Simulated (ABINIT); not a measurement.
# TmP (Fm-3m) in ABINIT: relaxation of cell and atoms with LDA-Teter+U

Aim: the relaxation of cell and atoms of TmP with LDA-Teter+U.

Program: ABINIT 10.8.3 (patched build). These are calculated values, not measurements. Logs are shortened: lines on timing, memory, paths and dates and some standing lists are left out, and cuts for length are marked. The log counts tension as positive stress, the text compression.

**1. The structure**

Symmetry: Fm-3m, No. 225, cubic system. The conventional cell has a = 5.576 Å, b = 5.576 Å, c = 5.576 Å, α = 90.00°, β = 90.00°, γ = 90.00°. Tm (site symmetry m-3m) has 6 P at 2.79 Å as nearest neighbours. P (site symmetry m-3m) is surrounded by 6 Tm at 2.79 Å.

The cell comes from a database or a generator and needn't be the stable form of this composition.

**2. Relaxation of cell and atoms, LDA-Teter+U, collinear spin, ferromagnetic start**

File run.abi:

```
pp_dirpath "./"
pseudos "Tm.LDA_PW-JTH.xml, P.LDA_PW-JTH.xml"

acell 7.450423595 7.450423595 7.450423595
rprim
     0.0000000000     0.7071067812     0.7071067812
     0.7071067812     0.0000000000     0.7071067812
     0.7071067812     0.7071067812     0.0000000000
ntypat 2
znucl 69 15
natom 2
typat 1 2
chkprim 0
chksymtnons 0
tolsym 1.0e-6
xred
            0.0            0.0            0.0
            1/2            1/2            1/2

ecut 544.227725 eV
pawecutdg 40.0
ecutsm 0.5

kptopt 1
ngkpt 6 6 6
nshiftk 1
shiftk 0.0 0.0 0.0

ixc 1

nband 22
occopt 3
tsmear 0.05 eV

nsppol 2
spinat
     0.0000000000     0.0000000000     2.0000000000
     0.0000000000     0.0000000000     0.0000000000

usepawu 1
lpawu 3 -1
upawu 6.0 0.0 eV
jpawu 0.0 0.0 eV

nstep 80
tolvrs 1.0e-10

iomode 3
prteig 0
prtebands 0
prtwf 0
prtden 0

ionmov 2
optcell 2
ntime 50
tolmxf 2.0e-5
dilatmx 1.08
```

Potentials or basis: JTH PAW LDA v2.0.

Launch:

```console
$ abinit run.abi > log 2>&1
```

run.abo:

```text
.Version 10.8.3 of ABINIT
 Symmetries : space group Fm -3 m (#225); Bravais cF (face-center cubic)
================================================================================
 Values of the parameters that define the memory need of the present run
     intxc =       0    ionmov =       2      iscf =      17    lmnmax =      32
     lnmax =       8     mgfft =      36  mpssoang =       4    mqgrid =    3001
     natom =       2  nloc_mem =       2    nspden =       2   nspinor =       1
    nsppol =       2      nsym =      48    n1xccc =       1    ntypat =       2
    occopt =       3   xclevel =       1
       mpw =        1591          nfft =       46656          nkpt =          16
 PAW method is used; the additional fine FFT grid is defined by:
   mgfftf=        48    nfftf =    110592
================================================================================
================================================================================

--------------------------------------------------------------------------------
------------- Echo of variables that govern the present computation ------------
--------------------------------------------------------------------------------
 -outvars: echo values of preprocessed input variables --------
            acell      7.4504235950E+00  7.4504235950E+00  7.4504235950E+00 Bohr
              amu      1.68934210E+02  3.09737620E+01
          chkprim           0
      chksymtnons           0
          dilatmx      1.08000000E+00
             ecut      2.00000000E+01 Hartree
           ecutsm      5.00000000E-01 Hartree
           ionmov           2
         kptrlatt        6    0    0      0    6    0      0    0    6
          kptrlen      4.47025416E+01
            lpawu           3      -1
            natom           2
            nband          22
            ngfft          36      36      36
          ngfftdg          48      48      48
             nkpt          16
           nspden           2
           nsppol           2
            nstep          80
             nsym          48
            ntime          50
           ntypat           2
           occopt           3
          optcell           2
        pawecutdg      4.00000000E+01 Hartree
           prtden           0
        prtebands           0
           prteig           0
            prtwf           0
            rprim      0.0000000000E+00  7.0710678120E-01  7.0710678120E-01
                       7.0710678120E-01  0.0000000000E+00  7.0710678120E-01
                       7.0710678120E-01  7.0710678120E-01  0.0000000000E+00
          spgroup         225
           spinat      0.0000000000E+00  0.0000000000E+00  2.0000000000E+00
                       0.0000000000E+00  0.0000000000E+00  0.0000000000E+00
           tolmxf      2.00000000E-05
           tolsym      1.00000000E-06
           tolvrs      1.00000000E-10
           tsmear      1.83746611E-03 Hartree
            typat      1  2
            upawu      2.20495933E-01  0.00000000E+00 Hartree
          usepawu           1
           useylm           1
           xangst      0.0000000000E+00  0.0000000000E+00  0.0000000000E+00
                       2.7878352183E+00  2.7878352183E+00  2.7878352183E+00
            xcart      0.0000000000E+00  0.0000000000E+00  0.0000000000E+00
                       5.2682450468E+00  5.2682450468E+00  5.2682450468E+00
             xred      0.0000000000E+00  0.0000000000E+00  0.0000000000E+00
                       5.0000000000E-01  5.0000000000E-01  5.0000000000E-01
            znucl       69.00000   15.00000

================================================================================

 chkinp: Checking input parameters for consistency.

================================================================================
== DATASET  1 ==================================================================

--- !DatasetInfo
iteration_state: {dtset: 1, }
dimensions: {natom: 2, nkpt: 16, mband: 22, nsppol: 2, nspinor: 1, nspden: 2, mpw: 1591, }
cutoff_energies: {ecut:  20.0, pawecutdg:  40.0, }
electrons: {nelect:   2.80000000E+01, charge:   0.00000000E+00, occopt:   3.00000000E+00, tsmear:   1.83746611E-03, }
meta: {optdriver: 0, ionmov: 2, optcell: 2, iscf: 17, paral_kgb: 0, }
...

 Exchange-correlation functional for the present dataset will be:
  LDA: new Teter (4/93) with spin-polarized option - ixc=1
  S. Goedecker, M. Teter, J. Huetter, PRB 54, 1703 (1996)

 Real(R)+Recip(G) space primitive vectors, cartesian coordinates (Bohr,Bohr^-1):
 R(1)=  0.0000000  5.2682450  5.2682450  G(1)= -0.0949083  0.0949083  0.0949083
[... 39 lines left out ...]
--------------------------------------------------------------------------------

 ******************************************
 DFT+U Method used: FLL
 ******************************************

================================================================================

=== [ionmov= 2] Broyden-Fletcher-Goldfarb-Shanno method (forces)
================================================================================

--- Iteration: ( 1/50) Internal Cycle: (1/1)
--------------------------------------------------------------------------------

---SELF-CONSISTENT-FIELD CONVERGENCE--------------------------------------------
[... 7 lines left out ...]
     iter   Etot(hartree)      deltaE(h)  residm     nres2   difmagsph maxmagsph
 ETOT  1  -232.33550545220    -2.323E+02 1.213E+01 3.045E+03 2.267E-01 2.267E-01
 ETOT  2  -268.28090175568    -3.595E+01 4.789E+00 4.765E+03 1.224E-01 1.043E-01
 ETOT  3  -238.84916456671     2.943E+01 6.492E-01 2.323E+03 1.925E+00 2.029E+00
 ETOT  4  -234.46926024880     4.380E+00 5.042E-02 1.182E+03 1.116E+00 9.128E-01
 ETOT  5  -233.79197167806     6.773E-01 1.745E-02 1.017E+03 2.105E-01 7.023E-01
 ETOT  6  -227.79864051999     5.993E+00 5.232E-01 1.661E+02 6.981E-01 4.080E-02
 ETOT  7  -227.34188993507     4.568E-01 1.680E+00 2.335E+01 2.383E-01 2.424E-01
 ETOT  8  -228.12572262433    -7.838E-01 3.528E+00 1.379E+02 2.190E-01 2.336E-02
 ETOT  9  -229.95758926248    -1.832E+00 2.259E+00 2.916E+03 2.633E-01 2.867E-01
 ETOT 10  -227.27049665992     2.687E+00 4.624E+00 1.830E+01 1.285E+00 1.572E+00
[... 44 further cycles ...]
 ETOT 55  -227.39961958402     5.647E-08 1.163E-04 3.613E-05 6.095E-04 1.714E+00
 ETOT 56  -227.39961954771     3.631E-08 2.874E-04 4.405E-06 7.328E-04 1.713E+00
 ETOT 57  -227.39961954672     9.842E-10 1.133E-04 3.922E-07 2.317E-04 1.713E+00
 ETOT 58  -227.39961954673    -4.661E-12 2.668E-04 4.785E-08 7.543E-05 1.713E+00
 ETOT 59  -227.39961954685    -1.238E-10 1.043E-04 1.145E-09 4.014E-05 1.713E+00
 ETOT 60  -227.39961954690    -4.192E-11 2.364E-04 1.471E-08 2.245E-05 1.713E+00
 ETOT 61  -227.39961954689     8.356E-12 9.150E-05 8.113E-10 2.559E-05 1.713E+00
 ETOT 62  -227.39961954689    -3.610E-12 2.013E-04 2.149E-10 4.720E-06 1.713E+00
 ETOT 63  -227.39961954689     2.586E-12 7.715E-05 6.817E-10 3.251E-06 1.713E+00
 ETOT 64  -227.39961954689    -1.791E-12 1.657E-04 1.444E-11 4.134E-06 1.713E+00
[... 547 lines left out ...]
 Difference of energy with previous step (new-old):
           Absolute (Ha)=-4.19138E-09
           Relative     =-1.84318E-11

 At Broyd/MD step   4, gradients are converged :
  max grad (force/stress) = 2.7215E-06 < tolmxf= 2.0000E-05 ha/bohr (free atoms)

================================================================================

 ----iterations are completed or convergence reached----

 Mean square residual over all n,k,spin=   49.971E-12; max=  23.944E-09
 reduced coordinates (array xred) for    2 atoms
       0.000000000000      0.000000000000      0.000000000000
       0.500000000000      0.500000000000      0.500000000000
 rms dE/dt=  0.0000E+00; max dE/dt=  0.0000E+00; dE/dt below (all hartree)
    1       0.000000000000      0.000000000000      0.000000000000
    2       0.000000000000      0.000000000000      0.000000000000

 cartesian coordinates (angstrom) at end:
    1      0.00000000000000     0.00000000000000     0.00000000000000
    2      2.77306315566381     2.77306315566381     2.77306315566381

 cartesian forces (hartree/bohr) at end:
    1     -0.00000000000000    -0.00000000000000    -0.00000000000000
    2     -0.00000000000000    -0.00000000000000    -0.00000000000000
 frms,max,avg= 0.0000000E+00 0.0000000E+00   0.000E+00  0.000E+00  0.000E+00 h/b

 cartesian forces (eV/Angstrom) at end:
    1     -0.00000000000000    -0.00000000000000    -0.00000000000000
    2     -0.00000000000000    -0.00000000000000    -0.00000000000000
 frms,max,avg= 0.0000000E+00 0.0000000E+00   0.000E+00  0.000E+00  0.000E+00 e/A
 length scales=  7.410945607475  7.410945607475  7.410945607475 bohr
              =  3.921703524057  3.921703524057  3.921703524057 angstroms
 Fermi (or HOMO) energy (hartree) =   0.17406   Average Vxc (hartree)=  -0.38841
 Magnetization (Bohr magneton)=  1.82578890E+00
 Total spin up =  1.49128945E+01   Total spin down =  1.30871055E+01
 Eigenvalues (hartree) for nkpt=  16  k points, SPIN UP:
 kpt#   1, nband= 22, wtk=  0.00463, kpt=  0.0000  0.0000  0.0000 (reduced coord)
  -1.67632   -0.68237   -0.68237   -0.68237   -0.21017   -0.01178   -0.01178   -0.01178
   0.01507    0.01507    0.01507    0.01991    0.21449    0.21449    0.21449    0.25723
   0.25723    0.25723    0.28856    0.28856    0.35245    0.51442
      occupation numbers for kpt#   1
   1.00000    1.00000    1.00000    1.00000    1.00000    1.00000    1.00000    1.00000
   1.00000    1.00000    1.00000    1.00000    0.00000    0.00000    0.00000    0.00000
   0.00000    0.00000    0.00000    0.00000    0.00000    0.00000
 prteigrs : prtvol=0 or 1, do not print more k-points.

 Eigenvalues (hartree) for nkpt=  16  k points, SPIN DOWN:
 kpt#   1, nband= 22, wtk=  0.00463, kpt=  0.0000  0.0000  0.0000 (reduced coord)
  -1.65012   -0.66344   -0.66344   -0.66344   -0.20711    0.05402    0.05402    0.05402
   0.06183    0.15516    0.15516    0.15516    0.23704    0.23704    0.23704    0.26133
   0.26133    0.26133    0.29605    0.29605    0.35574    0.51754
      occupation numbers for kpt#   1
   1.00000    1.00000    1.00000    1.00000    1.00000    1.00000    1.00000    1.00000
   1.00000    0.99997    0.99997    0.99997    0.00000    0.00000    0.00000    0.00000
   0.00000    0.00000    0.00000    0.00000    0.00000    0.00000
 prteigrs : prtvol=0 or 1, do not print more k-points.

--- !EnergyTerms
iteration_state     : {dtset: 1, itime: 4, icycle: 1, }
comment             : Components of total free energy in Hartree
kinetic             :  1.35080133024722E+01
hartree             :  5.91468060816911E+01
xc                  : -7.17808779105971E+00
Ewald energy        : -1.33133419507732E+02
psp_core            :  8.53722143301482E+00
local_psp           : -1.29482995443537E+02
PAW spherical_terms : -3.87943216807920E+01
internal            : -2.27396783605943E+02
'-kT*entropy'       : -2.93408930274609E-03
total_energy        : -2.27399717695245E+02
total_energy_eV     : -6.18786155043236E+03
...

--- !EnergyTermsDC
iteration_state     : {dtset: 1, itime: 4, icycle: 1, }
comment             : '"Double-counting" decomposition of free energy'
band_energy         : -6.60697271428263E+00
Ewald energy        : -1.33133419507732E+02
psp_core            :  8.53722143301482E+00
xc_dc               : -5.74746311291273E+01
PAW spherical_terms : -3.87189812896791E+01
internal            : -2.27396783207806E+02
'-kT*entropy'       : -2.93408930274609E-03
total_energy_dc     : -2.27399717297109E+02
total_energy_dc_eV  : -6.18786153959851E+03
...

--- !EnergyTermsWithPAWCore
iteration_state     : {dtset: 1, itime: 4, icycle: 1, }
comment             : 'Components of total free energy, including PAW core contributions'
Total energy        : -1.39000427853134E+04
Total energy DC     : -1.39000427849152E+04
Total energy (eV)   : -3.78239433066823E+05
Total energy DC (eV): -3.78239433055989E+05
...

 Cartesian components of stress tensor (hartree/bohr^3)
  sigma(1 1)= -2.72146863E-08  sigma(3 2)=  0.00000000E+00
  sigma(2 2)= -2.72146863E-08  sigma(3 1)=  0.00000000E+00
  sigma(3 3)= -2.72146863E-08  sigma(2 1)=  0.00000000E+00

-Cartesian components of stress tensor (GPa)         [Pressure=  8.0068E-04 GPa]
- sigma(1 1)= -8.00683714E-04  sigma(3 2)=  0.00000000E+00
- sigma(2 2)= -8.00683714E-04  sigma(3 1)=  0.00000000E+00
- sigma(3 3)= -8.00683714E-04  sigma(2 1)=  0.00000000E+00

== END DATASET(S) ==============================================================
================================================================================

 -outvars: echo values of variables after computation  --------
            acell      7.4109456075E+00  7.4109456075E+00  7.4109456075E+00 Bohr
           etotal     -2.2739971730E+02
            fcart     -0.0000000000E+00 -0.0000000000E+00 -0.0000000000E+00
                      -0.0000000000E+00 -0.0000000000E+00 -0.0000000000E+00
            rprim      0.0000000000E+00  7.0710678119E-01  7.0710678119E-01
                       7.0710678119E-01  0.0000000000E+00  7.0710678119E-01
                       7.0710678119E-01  7.0710678119E-01  0.0000000000E+00
           strten     -2.7214686286E-08 -2.7214686279E-08 -2.7214686272E-08
                       0.0000000000E+00  0.0000000000E+00  0.0000000000E+00
           xangst      0.0000000000E+00  0.0000000000E+00  0.0000000000E+00
                       2.7730631557E+00  2.7730631557E+00  2.7730631557E+00
             xred      0.0000000000E+00  0.0000000000E+00  0.0000000000E+00
                       5.0000000000E-01  5.0000000000E-01  5.0000000000E-01
 Calculation completed.
```

Wall time 7 min (1 thread of Arm Neoverse V1, shared host); peak memory 0.17 GiB.

Results:

```yaml
Free_energy: -6187.8615 eV
Relaxed_volume: 21.32 Å³/atom
Relaxed_cell: a = 3.922 Å, b = 3.922 Å, c = 3.922 Å, α = 60.00°, β = 60.00°, γ = 60.00°
Space_group_after_relaxing_to_0.05_Å: Fm-3m (No. 225)
Energy_gained_by_relaxing: 1.3 meV/atom
Ionic_steps: 4
Pressure_after_relaxing: 0.0 GPa
Band_gap_on_the_k_mesh: none (metal or under the smearing width)
Net_moment: 1.83 μB per cell
Site_moments: Tm +1.72; P +0.02 μB
```

The path:
```tsv
step	energy change (eV)	largest force (eV/Å)	pressure (GPa)	volume (Å³)
1	0.0000	0.0000	-1.24	43.33
2	-0.0011	0.0000	-0.95	43.17
3	-0.0027	0.0000	0.01	42.64
4	-0.0027	0.0000	0.00	42.65
```

Final structure:
```
Tm P
1.0
     0.00000    2.77306    2.77306
     2.77306    0.00000    2.77306
     2.77306    2.77306    0.00000
Tm P
1 1
Direct
  0.00000 0.00000 0.00000
  0.50000 0.50000 0.50000
```

Caveat: the magnetic or orbital state may not be the lowest; spin-orbit coupling is left out, which moves the levels of the heavy elements. The state reached can hang on the start; a lower one may exist.
